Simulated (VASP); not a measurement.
# BaO (Fm-3m) in VASP: a series of runs

BaO is run at these levels: PBEsol; tasks: single point, relaxation of cell and atoms.

All numbers are computed with VASP 6.6.1; they aren't measurements. Logs are shortened: lines on timing, memory, paths and dates and some standing lists are left out, and cuts for length are marked.

**1. The cell of the first run**

It takes space group Fm-3m (No. 225, cubic). Conventional cell: a = 5.490 Å, b = 5.490 Å, c = 5.490 Å, α = 90.00°, β = 90.00°, γ = 90.00°. Within 3.6 Å of Ba (site symmetry m-3m) lie 6 O at 2.74 Å. O (site symmetry m-3m) has 6 Ba at 2.74 Å within 3.6 Å.

**2. Single point, PBEsol**

Input file INCAR:

```
SYSTEM = BaO
PREC = Accurate
ENCUT = 520
EDIFF = 1E-6
ISMEAR = 0
SIGMA = 0.01
LREAL = .FALSE.
LASPH = .TRUE.
NELM = 100
ALGO = Normal
ISIF = 2
LWAVE = .FALSE.
LCHARG = .FALSE.
GGA = PS
NBANDS = 15
```

Input file KPOINTS:

```
Automatic mesh
0
G
  9 9 9
  0 0 0
```

Input file POSCAR:

```
BaO
1.0
    0.0000000000      2.7449568856      2.7449568856
    2.7449568856      0.0000000000      2.7449568856
    2.7449568856      2.7449568856      0.0000000000
Ba O
1 1
Direct
    0.0000000000      0.0000000000      0.0000000000
    0.5000000000      0.5000000000      0.5000000000
```

Potentials or basis: VASP PAW PBE potentials, release 64 (Ba_sv, O).

Started as:

```console
cat potpaw_PBE.64/Ba_sv/POTCAR potpaw_PBE.64/O/POTCAR > POTCAR
mpirun -np 1 vasp_std > vasp.out
```

OUTCAR:

```text
SYSTEM = BaO
   PREC = Accurate
   ENCUT = 520
   EDIFF = 1E-6
   ISMEAR = 0
   LREAL = .FALSE.
   LASPH = .TRUE.
   NELM = 100
   ISIF = 2
   GGA = PS

 ion  position               nearest neighbor table
   1  0.000  0.000  0.000-   2 2.74   2 2.74   2 2.74   2 2.74   2 2.74   2 2.74
   2  0.500  0.500  0.500-   1 2.74   1 2.74   1 2.74   1 2.74   1 2.74   1 2.74

  LATTYP: Found a face centered cubic cell.
 ALAT       =     5.4899137712

  Lattice vectors:

 A1 = (   0.0000000000,   2.7449568856,   2.7449568856)
 A2 = (   2.7449568856,   0.0000000000,   2.7449568856)
 A3 = (   2.7449568856,   2.7449568856,   0.0000000000)

Analysis of symmetry for initial positions (statically):
=====================================================================
 Subroutine PRICEL returns:
 Original cell was already a primitive cell.

 Routine SETGRP: Setting up the symmetry group for a
 face centered cubic supercell.

 Subroutine GETGRP returns: Found 48 space group operations
 (whereof 48 operations were pure point group operations)
 out of a pool of 48 trial point group operations.

The static configuration has the point symmetry O_h .

Analysis of symmetry for dynamics (positions and initial velocities):
=====================================================================
 Subroutine PRICEL returns:
 Original cell was already a primitive cell.

 Routine SETGRP: Setting up the symmetry group for a
 face centered cubic supercell.

 Subroutine GETGRP returns: Found 48 space group operations
 (whereof 48 operations were pure point group operations)
 out of a pool of 48 trial point group operations.

The dynamic configuration has the point symmetry O_h .

 Subroutine INISYM returns: Found 48 space group operations
 (whereof 48 operations are pure point group operations),
 and found     1 'primitive' translations

----------------------------------------------------------------------------------------

                                     Primitive cell

  volume of cell :      41.3653

  direct lattice vectors                    reciprocal lattice vectors
     0.000000000  2.744956886  2.744956886    -0.182152223  0.182152223  0.182152223
     2.744956886  0.000000000  2.744956886     0.182152223 -0.182152223  0.182152223
     2.744956886  2.744956886  0.000000000     0.182152223  0.182152223 -0.182152223

  length of vectors
     3.881955256  3.881955256  3.881955256     0.315496906  0.315496906  0.315496906

  position of ions in fractional coordinates (direct lattice)
     0.000000000  0.000000000  0.000000000
     0.500000000  0.500000000  0.500000000

  ion indices of the primitive-cell ions
   primitive index   ion index
                 1           1
                 2           2

----------------------------------------------------------------------------------------

 KPOINTS: Automatic mesh

Automatic generation of k-mesh.
 Grid dimensions read from file:
 generate k-points for:    9    9    9

 Generating k-lattice:

  Cartesian coordinates                     Fractional coordinates (reciprocal lattice)
    -0.020239136  0.020239136  0.020239136     0.111111111  0.000000000  0.000000000
     0.020239136 -0.020239136  0.020239136     0.000000000  0.111111111  0.000000000
     0.020239136  0.020239136 -0.020239136     0.000000000  0.000000000  0.111111111

  Length of vectors
     0.035055212  0.035055212  0.035055212

  Shift w.r.t. Gamma in fractional coordinates (k-lattice)
     0.000000000  0.000000000  0.000000000

 Subroutine IBZKPT returns following result:
 ===========================================

 Found     35 irreducible k-points:

 Following reciprocal coordinates:
            Coordinates               Weight
  0.000000  0.000000  0.000000      1.000000
  0.111111  0.000000  0.000000      8.000000
  0.222222  0.000000  0.000000      8.000000
  0.333333  0.000000  0.000000      8.000000
  0.444444  0.000000  0.000000      8.000000
  0.111111  0.111111  0.000000      6.000000
[... 16 lines left out ...]
 -0.333333  0.333333  0.000000     12.000000
  0.444444  0.444444  0.000000      6.000000
 [... further k-points ...]
   k-points           NKPTS =     35   k-points in BZ     NKDIM =     35   number of bands    NBANDS=     15
   number of dos      NEDOS =    301   number of ions     NIONS =      2
   total plane-waves  NPLWV =  27000
   dimension x,y,z NGX =    30 NGY =   30 NGZ =   30
   dimension x,y,z NGXF=    60 NGYF=   60 NGZF=   60
   ions per type =               1   1
   NGX,Y,Z   is equivalent  to a cutoff of  12.85, 12.85, 12.85 a.u.
   NGXF,Y,Z  is equivalent  to a cutoff of  25.70, 25.70, 25.70 a.u.
 SYSTEM =  BaO
   PREC   = accura    normal or accurate (medium, high low for compatibility)
   ISTART =      0    job   : 0-new  1-cont  2-samecut
   ICHARG =      2    charge: 1-file 2-atom 10-const
   ISPIN  =      1    spin polarized calculation?
   LNONCOLLINEAR =      F non collinear calculations
   LSORBIT =      F    spin-orbit coupling
   LASPH  =      T    aspherical Exc in radial PAW
   ENCUT  =  520.0 eV  38.22 Ry    6.18 a.u.   7.22  7.22  7.22*2*pi/ulx,y,z
   NELM   =    100;   NELMIN=  2; NELMDL= -5     # of ELM steps
   EDIFF  = 0.1E-05   stopping-criterion for ELM
   LREAL  =      F    real-space projection
[... 7 lines left out ...]
   TEBEG  =    0.0;   TEEND  =   0.0 temperature during run
   PSTRESS=    0.0 pullay stress
   NELECT =      16.0000    total number of electrons
   NUPDOWN=      -1.0000    fix difference up-down
   EMIN   =  10.00;   EMAX   =-10.00  energy-range for DOS
   EFERMI =   0.00;   METHOD = LEGACY
   ISMEAR =     0;   SIGMA  =   0.01  broadening in eV -4-tet -1-fermi 0-gaus
   EFERMI_NEDOS =   21; number of points for ismear=-14 and -15
   IALGO  =     38    algorithm
   IMIX   =      4    mixing-type and parameters
     AMIX     =   0.40;   BMIX     =  1.00
     AMIX_MAG =   1.60;   BMIX_MAG =  1.00
  volume/ion in A,a.u.               =      20.68       139.57
  Fermi-wavevector in a.u.,A,eV,Ry     =   1.192805  2.254074 19.358135  1.422783
  Thomas-Fermi vector in A             =   2.328834
   LORBIT       =      0    0 simple, 1 ext, 2 COOP (PROOUT), +10 PAW based schemes
   GGA     = PS    functional components
   LHFCALC =     F    Hartree Fock is set to
   AEXX    =    0.0000 exact exchange contribution
   IVDW    =     0    specifies the selected vdW correction
   LEPSILON=     F    determine dielectric tensor
   LRPA    =     F    only Hartree local field effects (RPA)
 non-spin polarized calculation
 Gauss-broadening in eV      SIGMA  =   0.01
  energy-cutoff  :      520.00
  volume of cell :       41.37
 maximum number of plane-waves:      1139
 NGX is ok and might be reduce to    30
   NGX = 15   NGY = 15   NGZ = 15

 number of electron      15.9999996 magnetization

 Free energy of the ion-electron system (eV)
  ---------------------------------------------------
  ext. energy  EPLUGINS =         0.00000000
  ---------------------------------------------------
  free energy    TOTEN  =       -12.39343567 eV

  energy without entropy =      -12.39343567  energy(sigma->0) =      -12.39343567

 E-fermi :   1.9907     XC(G=0):  -9.9794

 val. band max:        1.8648336154   @ k =  -0.4444   0.4444   0.0000
 cond. band min:       3.7211585773   @ k =   0.4444   0.4444   0.0000
 fundamental gap:      1.8563249619
 Fermi energy:         1.9906749712

 k-point     1 :       0.0000    0.0000    0.0000
  band No.  band energies     occupation
      1     -23.9533      2.00000
      2     -13.1133      2.00000
      3      -8.3872      2.00000
      4      -8.3872      2.00000
      5      -8.3872      2.00000
      6       1.4723      2.00000
      7       1.4723      2.00000
      8       1.4723      2.00000
      9       5.3729      0.00000
     10       6.5090      0.00000
     11       6.5090      0.00000
     12       6.5090      0.00000
     13       8.8654      0.00000
     14       8.8654      0.00000
     15      11.6641      0.00000

 k-point     2 :       0.1111    0.0000    0.0000
  band No.  band energies     occupation
      1     -23.9205      2.00000
      2     -13.2082      2.00000
      3      -8.4179      2.00000
      4      -8.4029      2.00000
      5      -8.4029      2.00000
      6       1.1817      2.00000
      7       1.2999      2.00000
      8       1.2999      2.00000
      9       5.9098      0.00000
     10       6.3891      0.00000
     11       6.7489      0.00000
     12       6.7489      0.00000
     13       9.2027      0.00000
     14       9.2027      0.00000
     15      12.4746      0.00000

 k-point     3 :       0.2222    0.0000    0.0000
  band No.  band energies     occupation
      1     -23.8355      2.00000
      2     -13.4495      2.00000
      3      -8.4907      2.00000
      4      -8.4418      2.00000
      5      -8.4418      2.00000
      6       0.6007      2.00000
      7       0.9092      2.00000
      8       0.9092      2.00000
      9       6.2426      0.00000
     10       7.2887      0.00000
     11       7.4160      0.00000
     12       7.4160      0.00000
     13      10.0641      0.00000
     14      10.0641      0.00000
     15      14.3548      0.00000
[... 343 lines left out ...]
 k-point    23 :      -0.3333    0.3333    0.0000
  band No.  band energies     occupation
      1     -23.5959      2.00000
      2     -13.6471      2.00000
      3      -9.5932      2.00000
      4      -8.7971      2.00000
      5      -8.7433      2.00000
      6       0.5139      2.00000
      7       0.7633      2.00000
      8       1.6382      2.00000
      9       6.1095      0.00000
     10       7.6660      0.00000
     11       9.3456      0.00000
     12       9.9313      0.00000
     13      11.7830      0.00000
     14      13.3894      0.00000
     15      16.2652      0.00000

 k-point    24 :       0.4444    0.4444    0.0000
  band No.  band energies     occupation
      1     -23.5922      2.00000
      2     -13.3450      2.00000
      3      -9.9173      2.00000
      4      -9.0151      2.00000
      5      -9.0151      2.00000
      6       1.6783      2.00000
      7       1.6783      2.00000
      8       1.7464      2.00000
      9       3.7212      0.00000
     10       7.9474      0.00000
     11      10.8243      0.00000
     12      11.1644      0.00000
     13      11.6140      0.00000
     14      11.6140      0.00000
     15      15.7828      0.00000

 [... further k-points ...]

------------------------ aborting loop because EDIFF is reached ----------------------------------------

  FORCE on cell =-STRESS in cart. coord.  units (eV):
  Direction    XX          YY          ZZ          XY          YZ          ZX
  --------------------------------------------------------------------------------------
  -------------------------------------------------------------------------------------
  Total        0.4909372      0.4909372      0.4909372     -0.0000000      0.0000000     -0.0000000
  in kB       19.0151569     19.0151569     19.0151569     -0.0000000      0.0000000     -0.0000000
  external PRESSURE =      19.0151569 kB  Pullay stress =       0.0000000 kB

 VOLUME and BASIS-vectors are now :
 -----------------------------------------------------------------------------
  energy-cutoff  :      520.00
  volume of cell :       41.37
      direct lattice vectors                 reciprocal lattice vectors
     0.000000000  2.744956886  2.744956886    -0.182152223  0.182152223  0.182152223
     2.744956886  0.000000000  2.744956886     0.182152223 -0.182152223  0.182152223
     2.744956886  2.744956886  0.000000000     0.182152223  0.182152223 -0.182152223

 POSITION                                       TOTAL-FORCE (eV/Angst)
 -----------------------------------------------------------------------------------
      0.00000      0.00000      0.00000         0.000000      0.000000      0.000000
      2.74496      2.74496      2.74496         0.000000      0.000000      0.000000
 -----------------------------------------------------------------------------------
    total drift:                                0.000000      0.000000      0.000000

  FREE ENERGIE OF THE ION-ELECTRON SYSTEM (eV)
  ---------------------------------------------------
  free  energy   TOTEN  =       -12.3934356748 eV

  energy  without entropy=      -12.3934356748  energy(sigma->0) =      -12.39343567
```

Run time: 36 s. Hardware: 1 thread of Intel Xeon 8259CL, shared host; peak memory 0.18 GiB.

What came out:

- Free energy: -12.3934 eV
- Pressure: 1.9 GPa
- Band gap on the k mesh: 1.86 eV (least direct gap 1.97 eV)

Caveat: the PAW data sets were made with another functional, which shifts forces and pressure a little; spin-orbit coupling is left out, which moves the levels of the heavy elements; an odd mesh through Γ misses points on the zone boundary, where band edges can lie.

**3. Relaxation of cell and atoms, PBEsol**

This run uses another cell than the first one, of 21.73 Å³/atom.

Input file INCAR:

```
SYSTEM = BaO
PREC = Accurate ; ENCUT = 600
EDIFF = 1E-6 ; ISMEAR = 0
SIGMA = 0.01 ; LREAL = .False.
LASPH = .True. ; NELM = 100
ALGO = Normal ; ISIF = 3
LWAVE = .False. ; LCHARG = .False.
GGA = PS ; IBRION = 2
NSW = 80 ; EDIFFG = -0.005
```

Input file KPOINTS:

```
Automatic mesh
0
Gamma
  9 9 9
  0 0 0
```

Input file POSCAR:

```
BaO
1.0
    0.0000000000      2.7903917000      2.7903917000
    2.7903917000      0.0000000000      2.7903917000
    2.7903917000      2.7903917000      0.0000000000
Ba O
1 1
Direct
    0.0000000000      0.0000000000      0.0000000000
    0.5000000000      0.5000000000      0.5000000000
```

Potentials or basis: VASP PAW PBE potentials, release 64 (Ba_sv, O).

Started as:

```console
cat potpaw_PBE.64/Ba_sv/POTCAR potpaw_PBE.64/O/POTCAR > POTCAR
mpirun -np 1 vasp_std > vasp.out
```

Run time: 56 s. Hardware: 1 thread of Intel Xeon 8259CL, shared host; peak memory 0.19 GiB.

The run converged. Its results:

```
Free energy                           : -12.4021 eV
Relaxed volume                        : 21.16 Å³/atom
Relaxed cell                          : a = 3.911 Å, b = 3.911 Å, c = 3.911 Å, α = 60.00°, β = 60.00°, γ = 60.00°
Space group after relaxing (to 0.1 Å) : Fm-3m (No. 225)
Energy gained by relaxing             : 3.5 meV/atom
Ionic steps                           : 3
Pressure after relaxing               : 0.0 GPa
Band gap on the k mesh                : 1.94 eV (least direct gap 2.05 eV)
```

Step by step:
```csv
step,energy change (eV),largest force (eV/Å),pressure (GPa),volume (Å³)
1,0.0000,0.0000,-1.91,43.45
2,-0.0057,0.0000,0.88,41.85
3,-0.0069,0.0000,0.00,42.32
```

Final structure:
```xyz
2
Lattice="0.0000 2.7658 2.7658 2.7658 0.0000 2.7658 2.7658 2.7658 0.0000" Properties=species:S:1:pos:R:3 pbc="T T T"
Ba    0.0000    0.0000    0.0000
O     2.7658    2.7658    2.7658
```

Levels at points of the mesh, in eV from the valence-band top:
| k point | band 6 | band 7 | band 8 | band 9 | band 10 | band 11 |
| --- | --- | --- | --- | --- | --- | --- |
| (0.00, 0.00, 0.00) | -0.33 | -0.33 | -0.33 | 3.42 | 4.66 | 4.66 |

Caveat: the PAW data sets were made with another functional, which shifts forces and pressure a little; spin-orbit coupling is left out, which moves the levels of the heavy elements; an odd mesh through Γ misses points on the zone boundary, where band edges can lie.
